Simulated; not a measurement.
**MnNi (Pm-3m): electronic heat capacity from the density of states**

Computed with DFT PBE, scalar-relativistic, plane waves, PAW.

Cutoff 420 eV; k points 14×14×14 on the computed 2-atom cell (Γ-centred); Gaussian smearing, width 0.10 eV; collinear spin from starting moments 3.81 0.93 μB.

Relaxed cell: Pm-3m, a = 2.919 Å, b = 2.919 Å, c = 2.919 Å, α = 90.00°, β = 90.00°, γ = 90.00°, 2 atoms in the primitive cell. Whether it is the stable form of this composition wasn't checked.

The density of states at the Fermi level is 1.694 states/eV in the cell of 2 atoms (1 formula unit; both spins, tetrahedra on a 21×21×21 mesh). The run ends with a moment of 4.40 μB a cell (largest on a site 3.46 μB), and the figure is for this state; a paramagnetic sample can have a quite different one. Another magnetic order, if the compound takes it, can change N(E_F) and the shape of the cell a good deal.

Problem. What Sommerfeld coefficient does this give?

Solution. Per formula unit N(E_F) = 1.694 states/eV. γ = (π²/3) k_B² N(E_F) N_A = 2.357 mJ/(mol K²) per state/eV, so γ = 4.0 mJ/(mol K²), a mole of formula units. This is the bare band result: a measured γ of the same phase and magnetic order is as a rule larger by a factor 1 + λ from phonons and spin fluctuations. N(E_F) at one energy is sensitive to the mesh where the density of states has sharp peaks.

Only parallel moments were tried here.

Only this magnetic start was tried.

Run time: the run behind this (2 atoms in its input, 2 SCF iterations) needed 32 s on one thread (processor not recorded). The program was a development build.
